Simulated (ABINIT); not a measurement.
The system is HgS.

```
Hg S
1.0
     0.00000    2.79076    2.79076
     2.79076    0.00000    2.79076
     2.79076    2.79076    0.00000
Hg S
1 1
Direct
  0.00000 0.00000 0.00000
  0.50000 0.50000 0.50000
```

Measurements of this composition are mostly on another form, of space group No. 152.

Program: ABINIT 10.8.3 (patched build). Alike in all runs: cell as given; smearing fermi-dirac 0.05 eV.

Task: Order these runs on this cell by their pressure, lowest first.
A. level PBEsol; potentials or basis JTH PAW PBE v2.0; spin off; k mesh 8 × 8 × 8; cutoff (eV) 544; fine-grid cutoff 1088.46 eV
B. level BP86; potentials or basis JTH PAW PBE v2.0; spin off; k mesh 8 × 8 × 8; cutoff (eV) 544; fine-grid cutoff 1088.46 eV
C. level rPW86PBE; potentials or basis JTH PAW PBE v2.0; spin off; k mesh 8 × 8 × 8; cutoff (eV) 544; fine-grid cutoff 1088.46 eV
D. level r2SCAN; potentials or basis JTH PAW PBE v2.0; spin off; k mesh 10 × 10 × 10; cutoff (eV) 653; fine-grid cutoff 1251.72 eV
E. level LDA-PZ; potentials or basis JTH PAW LDA v2.0; spin SOC, no magnetisation; k mesh 8 × 8 × 8; cutoff (eV) 544; fine-grid cutoff 1088.46 eV

Result: E (-7.6 GPa), A (-4.8 GPa), D (-2.2 GPa), B (0.1 GPa), C (4.2 GPa).

Caveats: the PAW data sets were made with another functional, which shifts forces and pressure a little (some runs).

Runs at the PBE level aren't shown here.

Wall-clock times with 2 atoms in the input: BP86 band structure, 68 s; rPW86PBE band structure, 75 s; PBEsol band structure, 81 s; r2SCAN single point, 3.3 min; LDA-PZ band structure with spin-orbit coupling, 6.3 min. They ran on one thread of Arm Neoverse V2. Launch command: `abinit run.abi > log 2>&1`. Each time covers all that its run computed. The hosts were shared with other jobs.
